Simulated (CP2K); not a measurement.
CsSnI3 under changes of volume

One of the cells (47.797 Å³/atom); the others are scaled copies at fixed shape and fractional positions:

```
Cs I Sn
1.0
     6.20570    0.00000    0.00000
     0.00000    6.20570    0.00000
     0.00000    0.00000    6.20570
Cs I Sn
1 3 1
Direct
  0.00000 0.00000 0.00000
  0.50000 0.50000 0.00000
  0.50000 0.00000 0.50000
  0.00000 0.50000 0.50000
  0.50000 0.50000 0.50000
```

```yaml
Program: CP2K 2026.2
Functional: PBE
Potentials_or_basis: POTENTIAL_UZH Cs GTH-PBE-q9, I GTH-PBE-q7, Sn GTH-PBE-q4; TZVP-MOLOPT-PBE-GTH basis
Density_cutoff: 6123 eV
k_mesh: 5 × 5 × 5
Occupations: fermi-dirac, width 0.05 eV
Spin: no spin polarisation
```

```tsv
volume (Å³/atom)	energy over the lowest point (meV/atom)	pressure (GPa)	gap on the mesh (eV)
44.929	33.63	2.2	1.70
45.885	?	?	?
46.841	12.93	1.3	1.73
47.797	6.52	0.9	1.75
48.753	2.37	0.5	1.77
49.709	0.27	0.2	1.79
50.665	0.00	-0.1	1.81
```

Task: What does the run at 45.885 Å³/atom give?

Result: Energy over the lowest point 21.87 meV/atom; pressure 1.7 GPa; gap on the mesh 1.71 eV.

Worked out: A Birch-Murnaghan fit of order 3 (a polynomial in V^(-2/3)) to the other rows has its minimum at 50.33 Å³/atom with B0 = V·E''(V) = 15.1 GPa and B' = 4.6. It gives 21.87 meV/atom at 45.885 Å³/atom, against the run's 21.87, and -dE/dV = 1.7 GPa, against 1.7. A straight line through the other rows of the gap, of slope 0.926 eV per unit of ln V (its deformation potential), gives 1.72 eV, against the run's 1.71.

Energies are extrapolated to zero smearing.

Caveats: spin-orbit coupling is left out, which moves the levels of the heavy elements; an odd mesh through Γ misses points on the zone boundary, where band edges often lie; the cell was measured hot, at 500 K; the basis of atomic orbitals isn't converged, which shifts pressures, moduli and gaps.

Time and hardware: 7 timed runs behind this (PBE single point; inputs of 5 atoms) took 11 to 23 s of wall time each (median 15 s), on 3 MPI ranks of Intel Xeon Platinum 8488C (Sapphire Rapids). Launch command: `OMP_NUM_THREADS=1 mpirun -n 3 cp2k.psmp -i cssni3_eos.inp -o cssni3_eos.out`. The hosts were shared with other jobs.
